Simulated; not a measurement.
Structure from Materials Project entry mp-11239 (possibly hypothetical), not relaxed further.

Input and log of a run on ZrAg: DFT, LDA, all-electron PAW with datasets made for the crystal, scalar-relativistic.

Command: `dft run input.yaml --threads 1 --pin off --max-ram 4096MiB --backend cpu --events-out ev --progress --plain --runs-dir out` The run took 72 s on 1 thread of Arm Neoverse V2 (shared host).

```yaml
crystal:
  lattice:
    - [3.48253366, 0.0, 0.0]
    - [0.0, 3.48253366, 0.0]
    - [0.0, 0.0, 6.60140956]
  atoms:
    - { symbol: Zr, position: [0.5, 0.0, 0.14387508] }
    - { symbol: Zr, position: [0.0, 0.5, 0.85612492] }
    - { symbol: Ag, position: [0.5, 0.0, 0.61358649] }
    - { symbol: Ag, position: [0.0, 0.5, 0.38641351] }
kpoints:
  mp_grid: { grid: [11, 11, 6] }
  band_path:
    path:
      - [0.0, 0.0, 0.0]
      - [0.0, 0.5, 0.0]
      - [0.5, 0.5, 0.0]
      - [0.0, 0.0, 0.0]
      - [0.0, 0.0, 0.5]
      - [0.0, 0.5, 0.5]
      - [0.5, 0.5, 0.5]
      - [0.0, 0.0, 0.5]
      - [0.0, 0.5, 0.0]
    npoints: 8
scf:
  occupations: { method: fermi_dirac, width: 0.05 }
hamiltonian:
  xc: lda
  pseudopotentials: { kind: all_electron, datasets: crystal }
output:
  forces: true
  stress: true
  eigenvalues: true
  efg: { contact_densities: true }
```

Output:

```
hamiltonian.pseudopotentials.datasets: crystal makes datasets for this crystal and solves the spheres of its atoms anew in each pass: cutoff 260.0 eV, the density's 1040.0 eV; for an error of 0.50 meV an atom under PBE, 2.0 meV for the cell; an energy difference from a run of another recipe may be off by several times the error for the cell, under r2SCAN by more, where some 0.1 meV an atom stays at smaller errors; Zr in spheres of 1.376 Å, 12 of its electrons in bands; Ag in spheres of 1.376 Å, 19 of its electrons in bands
band count auto-derived: 41 (N_el = 62.0; filled up to band 31; 38 by the electrons, moments and atoms)
Zr, Ag: output.efg is read without spin–orbit coupling, which moves field gradients at and beside such atoms by some per cent and up to a factor of two; PAW files take it under magnetization.noncollinear and magnetization.spin_orbit
Engine: dft
Pseudopotentials: kind: all_electron
Pseudopotential: Zr, paw, valence charge 12, recommended cutoff 260 eV (normal), Koelling and Harmon's equation, gaussian nucleus
Pseudopotential: Ag, paw, valence charge 19, recommended cutoff 260 eV (normal), Koelling and Harmon's equation, gaussian nucleus
Functional definition: SPW92
  exchange = slater_x
  correlation = pw_c
Crystal: 4 atoms, lattice volume = 80.062 Å³
Basis set: ecut = 260 eV, 773 PW (Γ)
Bands: 41, of which v1, the nominal top of the filled ones, is band 31 counted from 1 (30 counted from 0)
Symmetry: 16 space group operations
Space group: P4/nmm (ITA 129), of the structure as read, at distance tolerance 4.3e-5 Å
k-points: 84 of 726
Non-local potential: Zr, projectors of the file, l = 0: 2, l = 1: 2, l = 2: 2
Non-local potential: Ag, projectors of the file, l = 0: 2, l = 1: 2, l = 2: 2
PAW form: soft (Blöchl's): semilocal exchange-correlation on the pseudo side does not see the compensation charge
PAW one-centre angular grid: Zr, 590 points (default); XC on its mesh's 1891 points in the sphere
PAW one-centre angular grid: Ag, 590 points (default); XC on its mesh's 1875 points in the sphere
Initial density: superposition of atomic densities (neutral atoms: chi_scale 0, normalization atom)
Initial wavefunctions: pseudopotential atomic-orbital guess
Functional: x = slater, c = lda
iter 1 solved again at ethr=4.02e-2 eV; its pass at ethr=1.00e-1 eV (dr2=2.49e1 eV) is discarded
SCF iter   1: F=—  HF=-484694.129509 eV  |F-HF|=—  |Δ(HF+E_count)|=         —  Δρ=1.28e-1  dr2=2.55e1  ethr=4.02e-2  ⟨swp⟩=2.0  Hψ=16924  notcnv=0
preconditioner: auto → Kerker (q_TF=auto, 2.614 Å⁻¹)  [metal: Δε(μ)=0.025 eV  Ē_g=5.926 eV  σ=0.050 eV  W_gap=0.12  n_scr=20 (ndim 8)  ℏωp=22.7 eV  f_vac=0.000  D(μ)=2.13/eV (n_scr^D=16)]
iter 2 solved again at ethr=3.00e-3 eV; its pass at ethr=4.02e-2 eV (dr2=1.86e0 eV) is discarded
SCF iter   2: F=—  HF=-484691.412639 eV  |F-HF|=—  |Δ(HF+E_count)|=    2.72e0  Δρ=2.54e-2  dr2=1.77e0  ethr=3.00e-3  ⟨swp⟩=2.8  Hψ=13918  notcnv=0  defer=5
SCF iter   3: F=—  HF=-484690.586304 eV  |F-HF|=—  |Δ(HF+E_count)|=   8.26e-1  Δρ=2.60e-2  dr2=1.76e0  ethr=2.86e-3  ⟨swp⟩=2.4  Hψ=6926  notcnv=0  defer=3
SCF iter   4: F=—  HF=-484690.331094 eV  |F-HF|=—  |Δ(HF+E_count)|=   2.55e-1  Δρ=1.08e-2  dr2=1.95e-1  ethr=2.84e-3  ⟨swp⟩=2.8  Hψ=8286  notcnv=0  defer=3
SCF iter   5: F=—  HF=-484690.401826 eV  |F-HF|=—  |Δ(HF+E_count)|=   7.07e-2  Δρ=5.96e-3  dr2=3.41e-2  ethr=3.15e-4  ⟨swp⟩=3.2  Hψ=7978  notcnv=0  defer=1
SCF iter   6: F=—  HF=-484690.396376 eV  |F-HF|=—  |Δ(HF+E_count)|=   5.45e-3  Δρ=2.39e-3  dr2=5.88e-3  ethr=5.50e-5  ⟨swp⟩=3.0  Hψ=7391  notcnv=0  defer=2
SCF iter   7: F=—  HF=-484690.398643 eV  |F-HF|=—  |Δ(HF+E_count)|=   2.27e-3  Δρ=1.12e-3  dr2=1.53e-3  ethr=9.48e-6  ⟨swp⟩=2.0  Hψ=6089  notcnv=0  defer=2
SCF iter   8: F=—  HF=-484690.398545 eV  |F-HF|=—  |Δ(HF+E_count)|=   9.81e-5  Δρ=1.14e-4  dr2=3.00e-5  ethr=2.47e-6  ⟨swp⟩=2.2  Hψ=7403  notcnv=0  defer=1
SCF iter   9: F=—  HF=-484690.398550 eV  |F-HF|=—  |Δ(HF+E_count)|=   4.63e-6  Δρ=4.75e-5  dr2=3.08e-6  ethr=4.84e-8  ⟨swp⟩=3.1  Hψ=6624  notcnv=0  defer=2
SCF iter  10: F=—  HF=-484690.398549 eV  |F-HF|=—  |Δ(HF+E_count)|=   1.56e-7  Δρ=1.41e-5  dr2=2.11e-7  ethr=4.97e-9  ⟨swp⟩=3.0  Hψ=6934  notcnv=0  defer=2
SCF iter  11: F=-484690.398549 eV  HF=-484690.398549 eV  |F-HF|=2.07e-8  |Δ(HF+E_count)|=   4.44e-8  Δρ=5.11e-6  dr2=1.78e-8  ethr=3.40e-10  ⟨swp⟩=3.1  Hψ=7551  notcnv=0  defer=2
SCF 1 converged in 11 iterations: F = -484690.398557 eV  dr2 = 1.78e-8
  Residual-converged pass: ⟨swp⟩=3.0  Hψ=6319  notcnv=0  max |occ|·‖R‖ = 6.6e-6 eV (tolerance 6.7e-6 eV)  dr2=1.80e-8  dr2_onsite=2.81e-8  max |Δocc| = 2.9e-10
  greatest PAW one-centre occupation: 1.006 electrons in one spin orbital (limit 2), on the Ag atom at site 3 (counted from 0), in its partial waves of l = 0
NSCF: frozen V_eff on 65 k-points
SCF converged after 11 iterations
Free energy (F): -484690.398557 eV
Harris-Foulkes:  -484690.398557 eV  (|F-HF|=2.07e-8)
Internal energy: -484690.379881 eV  (E = F + TS)
E sigma→0 (E₀):  -484690.389219 eV
Entropy (-TS):   -0.018676 eV (-4.669 meV/atom)
Past the cutoff: the bands carry plane waves up to 1.75 times it, of which those up to 1.5 times it add -0.000591 eV an atom, each by itself; the spheres take 0.000403 eV an atom off the energy for waves past 1.75 times it
By the cutoff:   a pressure is off by up to 0.008 GPa (1.2 times the spheres' own share and the shells' term, over an atom's volume, and 0.004 GPa: a bound that held against runs at twice the plane waves)
Past the cutoffs: a stress includes -0.0002 GPa for waves and charges beyond them, in addition to the slope of what the spheres take
In the spheres:  the bands' charges fall short by 1.6e-6 e at most (sound up to 1e-3)
Fermi energy:    17.034835 eV
--- Per-component energies (eV) ---
  The terms above E_closure are by the made datasets' own strengths, without shells solved beside the bands.
--- Forces (eV/Å), atoms counted from 1 ---
  atom   1  Zr    -0.00000000     0.00000000     0.13766544
  atom   2  Zr     0.00000000     0.00000000    -0.13766544
  atom   3  Ag    -0.00000000     0.00000000    -0.00107083
  atom   4  Ag     0.00000000     0.00000000     0.00107083
  max |Σ_I F_I| component: 2.78e-17 eV/Å
--- Stress (GPa, compression-positive) ---
       -7.076095      -0.000000       0.000000
       -0.000000      -7.076095       0.000000
        0.000000       0.000000      -7.331175
  P = ⅓ Tr σ = -7.1611 GPa (-71.611 kbar)
--- PAW observables at the nuclei: V_zz in 10²¹ V/m², potentials from the cell's mean, atoms counted from 1 ---
  atom   1  Zr V_zz =    +4.732310   η = 0.0000   by run symmetry: allowed
            electrostatic potential = -5925.665020 V   contact ρ = 488444.307442 e/Å³
  atom   2  Zr V_zz =    +4.732310   η = 0.0000   by run symmetry: allowed
            electrostatic potential = -5925.665020 V   contact ρ = 488444.307442 e/Å³
  atom   3  Ag V_zz =    -3.485572   η = 0.0000   by run symmetry: allowed
            electrostatic potential = -7476.781587 V   contact ρ = 944569.394785 e/Å³
  atom   4  Ag V_zz =    -3.485572   η = 0.0000   by run symmetry: allowed
            electrostatic potential = -7476.781587 V   contact ρ = 944569.394785 e/Å³
--- Band table (eV; the first three rows and the last of 84) ---
  k-point 0: bands = ["-75.3541", "-75.3422", "-38.9026", "-38.8966", "-38.8966", "-38.8671", "-38.8424", "-38.8424", "-31.8498", "-31.7188", "-10.1167", "-9.8762", "-9.8762", "-9.7274", "-9.5719", "-9.5719", "9.9523", "10.8672", "11.0219", "11.7338", "11.8987", "11.8987", "12.1608", "12.2477", "12.4905", "12.4905", "12.9224", "13.5073", "14.9152", "15.5601", "17.8086", "17.8086", "18.1118", "18.7073", "19.2053", "20.3463", "20.3463"]
  k-point 1: bands = ["-75.3541", "-75.3422", "-38.9026", "-38.8966", "-38.8966", "-38.8672", "-38.8424", "-38.8424", "-31.8496", "-31.7189", "-10.1159", "-9.8763", "-9.8763", "-9.7289", "-9.5718", "-9.5718", "10.0566", "10.8765", "11.0544", "11.7354", "11.8958", "11.8958", "12.1386", "12.2282", "12.4975", "12.4975", "12.9197", "13.1739", "15.0227", "15.5756", "17.8691", "17.8691", "18.1121", "18.9482", "19.2104", "20.0364", "20.0364"]
  k-point 2: bands = ["-75.3541", "-75.3422", "-38.9026", "-38.8966", "-38.8966", "-38.8672", "-38.8424", "-38.8424", "-31.8493", "-31.7192", "-10.1141", "-9.8766", "-9.8766", "-9.7319", "-9.5715", "-9.5715", "10.3190", "10.8958", "11.1191", "11.7386", "11.8901", "11.8901", "12.0562", "12.1888", "12.5114", "12.5114", "12.6208", "12.9143", "15.1115", "15.6063", "18.0278", "18.0278", "18.1126", "19.2207", "19.4577", "19.5085", "19.5085"]
  k-point 83: bands = ["-75.3477", "-75.3474", "-38.9114", "-38.9112", "-38.8840", "-38.8825", "-38.8426", "-38.8424", "-31.7529", "-31.7502", "-10.1594", "-10.1565", "-9.8881", "-9.8727", "-9.7092", "-9.7011", "11.1665", "11.1881", "11.4239", "11.4424", "12.0679", "12.1282", "12.3845", "12.4450", "12.7507", "12.8223", "14.6493", "14.6937", "15.6345", "15.9603", "16.1923", "16.1965", "18.6938", "18.7917", "20.1428", "20.3524", "21.2048"]
```
